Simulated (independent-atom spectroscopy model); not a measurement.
**LiBeSb: microprobe k-ratios**

Material: LiBeSb, density 4.541 g/cm³ (from a cell in the Crystallography Open Database). k-ratios are calculated against notional pure-element standards by Monte Carlo with 8000 tracks; absorption is included, secondary fluorescence is not, and H to Be give no line.

Beam 15 keV at normal incidence, take-off angle 40°.

```
 line  mass share (%)  k-ratio  k / mass fraction  escaping fraction  mean depth (nm)
Sb Lα            88.4    0.849               0.96               0.92              350
```

Run: 0.48 s of CPU time on 1 thread of Intel(R) Xeon(R) Processor @ 2.60GHz (shared host), peak memory 0.87 GiB. The time includes the standards where they had not yet been cached.
